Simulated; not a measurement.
The computed numbers are results of PBE with spin–orbit coupling (two-component spinors) in a plane-wave PAW code at 420 eV, Γ-centred 12×12×12 mesh, 0.05 eV Gaussian smearing; PAW files: the program's generated set soft_2.

The calculation on FeXO2, where X is one element, gave:

```yaml
Space_group: R-3m (No. 166)
Conventional_cell: a = 3.054 Å, b = 3.054 Å, c = 18.841 Å, α = 90.00°, β = 90.00°, γ = 120.00°
Volume: 12.69 Å³/atom
Band_gap: zero (metallic)
Density_of_states_at_the_Fermi_level: about 0.2 states/(eV·atom)
Magnetic_state: ferromagnetic (the only order tried)
Site_spin_moments: Fe 3.76; X 0.08; O 0.64 μB
Spin_moment_of_the_cell: 4.72 μB
Formation_energy_from_the_elements_0_K_uncorrected: -0.77 eV/atom
```

Spin axis [001].

Sites: Fe on 3b, X on 3a, O on 6c.

**Question.** Which element is X?
A. Ag
B. Rh
C. In
D. Cd

**Answer.** A. X is Ag, so the compound is FeAgO2.

The chain of runs began from a cell as deposited in COD, expanded in volume.

Site moments are of spin, integrated over Gaussian weights of 0.5 Å, which gives about a tenth less on f atoms than spheres do. Compounds of this kind are often insulators, Mott or charge-transfer ones with an open 3d shell, so the metal found may come from the functional, which lacks a U or exact exchange, or from the structure. Only parallel moments were tried, so the real magnetic order may be another.

Run time: the run behind this (4 atoms in its input, 2 SCF iterations) needed 3.6 min of wall time on 4 threads of Arm Neoverse V2, with a peak memory of 2.6 GiB. Command: `dft run input.yaml --threads 4 --pin off --max-ram 7168MiB --backend cpu --events-out ev --progress --plain --runs-dir out`. The host was shared, and the program was a development build.
